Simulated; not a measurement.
A series in volume scale on YAs

Results calculated with an electronic-structure code, not measured. Periodic Kohn-Sham DFT of a crystal at fixed atoms, scaled to volume_scale times the given cell; pressure positive in compression, energy less spherical unpolarised free atoms, largest_vzz the field gradient of largest size among the nuclei.

The cell before it is scaled or strained (space group Fm-3m, No. 225):
```
CELL_PARAMETERS angstrom
0.00000 2.89300 2.89300
2.89300 0.00000 2.89300
2.89300 2.89300 0.00000
ATOMIC_POSITIONS crystal
Y 0.00000 0.00000 0.00000
As 0.50000 0.50000 0.50000
```

Settings of every row: method all-electron PAW; functional PBEsol; relativity scalar; k mesh 12x12x12; filling fermi-dirac; smearing width 0.05 eV; nucleus gaussian.

Atom start moment: 0 on all atoms.

```
row  volume scale  V (Å³/atom)  pressure (GPa)
  1          0.94        22.76           3.792
  2          0.96       23.244           1.821
  3          0.98       23.729           0.043
  4          0.99       23.971           -0.78
  5             1       24.213               ?
  6          1.01       24.455          -2.305
  7          1.02       24.697          -3.009
  8          1.04       25.181          -4.317
  9          1.06       25.666          -5.497
```

Question: what pressure should row 5 give?

Worked fit of pressure. Take u = (V_r/V)^(2/3) − 1 with V_r = 24.213 Å³ an atom, which is twice the finite (Eulerian) strain; such expansions in the strain, on which the Birch-Murnaghan equation of state is built, carry the rest volume and the bulk modulus. The shown rows have u = 0.04212, 0.0276, 0.01355, 0.00672, -0.00661, -0.01311, -0.02579, -0.03811. Least squares give pressure = −1.5618 + 114.31 × u + 296.27 × u² + 174 × u³ GPa; a parabola predicts inner rows, each left out in turn, worse (root mean square 0.0031 against 0.0016 GPa). The rows lie off it by 0.000, -0.002, 0.001, 0.000, -0.001, 0.001, -0.001, 0.000. The pressure vanishes at u = 0.0132, or V = 23.74 Å³ an atom, and there the bulk modulus at fixed shape and fractions is B = −V dP/dV = (2/3)(1 + u) dP/du = 82.6 GPa. The withheld row has u = 0, so the fit gives −1.5618 + 114.31 × (0) + 296.27 × (0)² + 174 × (0)³ = -1.562 GPa.

The calculation gave -1.562 GPa. The fit meets it to the printed digit.

Run times: 9 timed runs behind this (inputs of 2 atoms) took 6.3 to 20 s of wall time each (median 11 s), on one thread of Arm Neoverse V1 or Intel Xeon 6975P-C (Granite Rapids). Launch command: `dft run input.yaml --threads 1 --pin off --max-ram 3072MiB --backend cpu --events-out ev --progress --plain --runs-dir out`. The hosts were shared, and the program was a development build.
